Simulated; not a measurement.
The system is LaSi3Rh.

```
CELL_PARAMETERS angstrom
-2.13487 2.13487 4.93463
2.13487 -2.13487 4.93463
2.13487 2.13487 -4.93463
ATOMIC_POSITIONS crystal
La 0.99950 0.99950 0.00000
Rh 0.65453 0.65453 0.00000
Si 0.76202 0.26202 0.50000
Si 0.26202 0.76202 0.50000
Si 0.41193 0.41193 0.00000
```

The cell is a database's computed one.

* Program: an electronic-structure code
* Task: relaxation of cell and atoms
* Functional: BLYP
* Potentials or basis: built-in PAW
* Cutoff: 420 eV (not typed: the program's choice for these potentials)
* k mesh: 9 × 9 × 9
* Occupations: fermi-dirac, width 0.05 eV
* Spin: no spin polarisation

At the start: volume 17.99 Å³/atom.

Problem. How do energy, volume and symmetry change on relaxing?

Solution. It ends after 6 steps and the volume is 19.23 Å³/atom (+6.9 %); space group I4mm (No. 107, to 0.05 Å).

The path:
```
step  energy change (eV)  largest force (eV/Å)  volume (Å³)
   1              0.0000                0.0995        89.96
   2             -0.1321                0.1233        97.04
   3             -0.1361                0.0531        96.23
   4             -0.1363                0.0223        96.14
   5             -0.1363                0.0057        96.16
   6             -0.1381                0.0053        96.16
```

Final structure:
```yaml
crystal:
  lattice:
    - [-2.18910, 2.18910, 5.01647]
    - [2.18910, -2.18910, 5.01647]
    - [2.18910, 2.18910, -5.01647]
  atoms:
    - { symbol: La, position: [0.99853, 0.99853, 0.00000] }
    - { symbol: Rh, position: [0.65609, 0.65609, 0.00000] }
    - { symbol: Si, position: [0.76122, 0.26122, 0.50000] }
    - { symbol: Si, position: [0.26122, 0.76122, 0.50000] }
    - { symbol: Si, position: [0.41295, 0.41295, 0.00000] }
```

Caveat: the plane-wave basis is chosen anew once the cell has moved, so the energies of steps on either side of that aren't comparable; the PAW data sets come from PBE, with cores solved anew for the run's functional, which leaves a small shift of forces and pressure.

Run time: the BLYP cell relaxation behind this (5 atoms in its input) took 22 s on 2 threads of AMD EPYC 9R45 (Zen 5), with a peak memory of 0.55 GiB. The command was `dft run input.yaml --threads 2 --pin off --max-ram 5632MiB --backend cpu --events-out ev --progress --plain --runs-dir out`. The host was shared, so the time is rough. The program was a development build.
